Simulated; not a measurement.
input.yaml

```yaml
crystal:
  lattice:
    - [5.4209769259, 0.0, 0.0]
    - [0.0, 5.4209769259, 0.0]
    - [0.0, 0.0, 5.4209769259]
  atoms:
    - { symbol: Cs, position: [0.0, 0.0, 0.0] }
    - { symbol: Hg, position: [0.5, 0.5, 0.5] }
    - { symbol: Br, position: [0.0, 0.5, 0.5] }
    - { symbol: Br, position: [0.5, 0.0, 0.5] }
    - { symbol: Br, position: [0.5, 0.5, 0.0] }
basis:
  ecutwfc: 420
kpoints:
  mp_grid: { grid: [6, 6, 6] }
hamiltonian:
  xc: pbesol
scf:
  occupations: { method: gaussian, width: 0.1 }
output:
  forces: true
  stress: true
  eigenvalues: true
  write_density: true
  write_potential: true
  elf: true
  volumetric_format: npy
```

Run as
```bash
dft run input.yaml --threads 1 --pin off --max-ram 2560MiB --backend cpu --events-out ev --progress --plain --runs-dir out
```

The calculation used DFT PBEsol, scalar-relativistic, plane waves, PAW.

From the run's log, abridged (final results; tables in files aren't shown):

```
SCF 1 converged in 7 iterations: F = -27468.209791 eV  dr2 = 9.76e-8
SCF converged after 7 iterations
Free energy (F): -27468.209791 eV
Harris-Foulkes:  -27468.209791 eV  (|F-HF|=2.53e-9)
Internal energy: -27468.204635 eV  (E = F + TS)
E sigma→0 (E₀):  -27468.207213 eV
Entropy (-TS):   -0.005156 eV (-1.031 meV/atom)
Fermi energy:    5.286738 eV
--- Per-component energies (eV) ---
  E_band       = -615.395543
  E_kinetic    = 1147.753958
  E_local      = -5098.209359  (includes V_loc(G=0)·N_el)
  E_nonlocal   = 321.286715
  E_hartree    = 2106.849571
  E_xc         = -1176.704592
  E_vxc        = -700.108758  (∫ρ·V_xc dr)
  E_paw        = -21393.056235  (= ΣΔE_a)
  E_vpaw       = -499.814249  (= ΣTr[D̂ρ^β])
  E_aug_tail   = 0.000855  (compensation charges beyond the density's cutoff)
  E_ewald      = -3376.875170
  E_core_change = 0.749622  (= ΣΔE_core)
  E_smearing   = -0.005156  (= −TS)
--- Forces (eV/Å), atoms counted from 1 ---
  atom   1  Cs     0.00000000     0.00000000     0.00000000
  atom   2  Hg     0.00000000     0.00000000     0.00000000
  atom   3  Br     0.00000000     0.00000000     0.00000000
  atom   4  Br     0.00000000     0.00000000     0.00000000
  atom   5  Br     0.00000000     0.00000000     0.00000000
--- Stress (GPa, compression-positive) ---
        2.083868       0.000000       0.000000
        0.000000       2.083868       0.000000
        0.000000       0.000000       2.083868
  P = ⅓ Tr σ = 2.0839 GPa (20.839 kbar)
--- Band table (eV; the first three rows and the last of 20) ---
  k-point 0: bands = ["-108.9686", "-57.3963", "-57.3963", "-57.3963", "-15.0755", "-9.4293", "-8.8269", "-8.8269", "-1.9494", "-1.9494", "-1.9494", "-0.9167", "-0.9167", "-0.9167", "-0.6152", "-0.6152", "1.4273", "1.4273", "1.4273", "3.5679", "3.5679", "3.5679", "3.7569", "3.9242", "3.9242", "3.9242", "9.3163", "9.8296", "9.8296", "11.0423"]
  k-point 1: bands = ["-108.9686", "-57.3963", "-57.3963", "-57.3963", "-15.0741", "-9.3919", "-8.8390", "-8.8256", "-1.9416", "-1.9416", "-1.9387", "-0.9882", "-0.9322", "-0.9322", "-0.9163", "-0.6150", "1.4529", "1.4529", "1.4914", "3.2856", "3.5020", "3.5546", "3.5546", "3.8822", "3.8822", "4.9567", "9.6918", "10.0730", "10.1340", "11.1226"]
  k-point 2: bands = ["-108.9686", "-57.3963", "-57.3963", "-57.3963", "-15.0713", "-9.3108", "-8.8674", "-8.8231", "-1.9290", "-1.9259", "-1.9259", "-1.5595", "-0.9615", "-0.9615", "-0.9156", "-0.6147", "1.4991", "1.4991", "1.5797", "2.9212", "3.3784", "3.5602", "3.5602", "3.7726", "3.7726", "6.6174", "10.5053", "10.7939", "10.8558", "11.3239"]
  k-point 19: bands = ["-108.9686", "-57.3963", "-57.3963", "-57.3963", "-15.0626", "-8.8788", "-8.8788", "-8.8788", "-2.1114", "-2.1114", "-2.1114", "-1.8901", "-1.8901", "-1.5853", "-1.0155", "-1.0155", "-1.0155", "3.0790", "3.0790", "3.0790", "4.3168", "4.3168", "4.3168", "5.2831", "5.2831", "9.4969", "9.4969", "9.4969", "10.7343", "10.7463"]
```

The run converged.

Time: 6.9 s on 1 thread of Arm Neoverse V2 (shared host), peak memory 0.42 GiB.

Spin–orbit coupling is left out, which can shift energies with elements as heavy as these.